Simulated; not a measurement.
# CuF2: the effect of functional

CuF2:

```
Cu F
1.0
     3.74701    0.00000    0.00000
     0.00000    3.74701    0.00000
     0.00000    0.00000    3.60731
Cu F
1 2
Direct
  0.00000 0.00000 0.00000
  0.00000 0.50000 0.00000
  0.50000 0.00000 0.00000
```

The cell comes from a database or a generator and needn't be the stable form of this composition.

Alike in all runs:

* Program: an electronic-structure code
* Task: band structure
* Potentials or basis: all-electron LAPW, scalar-relativistic
* Basis error allowed: 0.002 eV/atom
* k mesh: 7 × 7 × 7
* Occupations: fermi-dirac, width 0.05 eV
* Spin: no spin polarisation

One run gave: pressure -6.7 GPa. Which functional did it use?
A. PBEsol
B. LDA
C. r2SCAN

B.

```csv
functional,cutoff,pressure (GPa)
PBEsol,456 eV (chosen from the basis error),-3.1
LDA,455 eV (chosen from the basis error),-6.7
r2SCAN,456 eV (chosen from the basis error),-3.2
```

Caveats: an odd number of electrons without spin polarisation forces a metal; a magnetic or distorted state may lie lower; the run has no spin polarisation.

Wall times with 3 atoms in the input: LDA band structure, 17 s; PBEsol band structure, 17 s; r2SCAN band structure, 19 s. They ran on 2 threads of Arm Neoverse V2. The times give a sense of scale, and aren't a controlled comparison. The hosts were shared, so the times are rough. The program was a development build.
